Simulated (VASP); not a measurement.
A calculation with VASP 6.6.1 of SiOs (ASE script, structure from a CIF):

Contents of run.py:

```python
from ase.calculators.vasp import Vasp
from ase.dft.bandgap import bandgap
from ase.io import read

atoms = read('SiOs.cif', primitive_cell=True, subtrans_included=False)
calc = Vasp(
    directory='calc',
    xc='rpbe',
    pp='PBE',
    setups='recommended',
    prec='Accurate',
    encut=520,
    ediff=1e-06,
    ismear=0,
    sigma=0.02,
    lreal=False,
    lasph=True,
    nelm=100,
    algo='Normal',
    isif=2,
    lwave=False,
    lcharg=False,
    kpts=[9, 9, 9],
    gamma=True,
)
atoms.calc = calc

print('energy (eV):', atoms.get_potential_energy())
print('free energy (eV):', atoms.get_potential_energy(force_consistent=True))
print('forces (eV/A):')
print(atoms.get_forces())
print('stress (eV/A^3, Voigt):', atoms.get_stress())
print('Fermi level (eV):', calc.get_fermi_level())
gap, top, bottom = bandgap(calc)
print('band gap (eV):', gap, 'from (spin, k, band)', top, 'to', bottom)
```

File SiOs.cif:

```cif
data_SiOs
_cell_length_a 2.93778900
_cell_length_b 2.93778900
_cell_length_c 2.93778900
_cell_angle_alpha 90.00000000
_cell_angle_beta 90.00000000
_cell_angle_gamma 90.00000000
_space_group_name_H-M_alt 'Pm-3m'
_space_group_name_Hall '-P 4 2 3'
_space_group_IT_number 221
loop_
_space_group_symop_operation_xyz
'x,y,z'
'-x,-y,-z'
'-y,x,z'
'y,-x,-z'
'-x,-y,z'
'x,y,-z'
'y,-x,z'
'-y,x,-z'
'x,-y,-z'
'-x,y,z'
'-y,-x,-z'
'y,x,z'
'-x,y,-z'
'x,-y,z'
'y,x,-z'
'-y,-x,z'
'z,x,y'
'-z,-x,-y'
'z,-y,x'
'-z,y,-x'
'z,-x,-y'
'-z,x,y'
'z,y,-x'
'-z,-y,x'
'-z,x,-y'
'z,-x,y'
'-z,-y,-x'
'z,y,x'
'-z,-x,y'
'z,x,-y'
'-z,y,x'
'z,-y,-x'
'y,z,x'
'-y,-z,-x'
'x,z,-y'
'-x,-z,y'
'-y,z,-x'
'y,-z,x'
'-x,z,y'
'x,-z,-y'
'-y,-z,x'
'y,z,-x'
'-x,-z,-y'
'x,z,y'
'y,-z,-x'
'-y,z,x'
'x,-z,y'
'-x,z,-y'
loop_
_atom_site_label
_atom_site_type_symbol
_atom_site_symmetry_multiplicity
_atom_site_Wyckoff_symbol
_atom_site_fract_x
_atom_site_fract_y
_atom_site_fract_z
_atom_site_occupancy
Os1 Os 1 a 0.0000000000 0.0000000000 0.0000000000 1
Si1 Si 1 b 0.5000000000 0.5000000000 0.5000000000 1
```

Potentials or basis: VASP PAW PBE potentials, release 64 (Os, Si).

Run with:

```bash
$ python run.py
```

The cell comes from a database or a generator and needn't be the stable form of this composition.

Question: Write the same calculation in another form: native input, structure from a POSCAR.

Answer: As run:

The input INCAR:

```
  PREC = Accurate
  ENCUT = 520
  EDIFF = 1E-7
  ISMEAR = 0
  SIGMA = 0.02
  LREAL = False
  LASPH = True
  NELM = 60
  ALGO = Normal
  ISIF = 2
  LWAVE = False
  LCHARG = True
  GGA = RP
  LELF = True
  LVHAR = True
```

Contents of KPOINTS:

```
Automatic mesh
0
Gamma
  9 9 9
```

POSCAR

```
SiOs
2.9378
    0.999996255702      0.000000000000      0.000000000000
    0.000000000000      0.999996255702      0.000000000000
    0.000000000000      0.000000000000      0.999996255702
Os Si
1 1
Direct
    0.0000000000      0.0000000000      0.0000000000
    0.5000000000      0.5000000000      0.5000000000
```

Potentials or basis: VASP PAW PBE potentials, release 64 (Os, Si).

The run is started by

```bash
$ cat potpaw_PBE.64/Os/POTCAR potpaw_PBE.64/Si/POTCAR > POTCAR
$ mpirun -np 1 vasp_std > vasp.out
```

Both were run:

|  | ASE script, structure from a CIF | native input, structure from a POSCAR |
| --- | --- | --- |
| Pressure | 10.2 GPa | 10.2 GPa |
| Band gap on the k mesh | none (metal or under the smearing width) | none (metal or under the smearing width) |

Keys that steer only the numerical path or the files written may differ.

Caveat: the PAW data sets were made with another functional, which shifts forces and pressure a little.

Time and hardware: of two timed runs behind this (RPBE single point; inputs of 2 atoms), the shorter took 5 s of wall time and the longer 7.9 s, on one MPI rank of Intel Xeon Platinum 8488C (Sapphire Rapids). The hosts were shared with other jobs, which can slow a run.
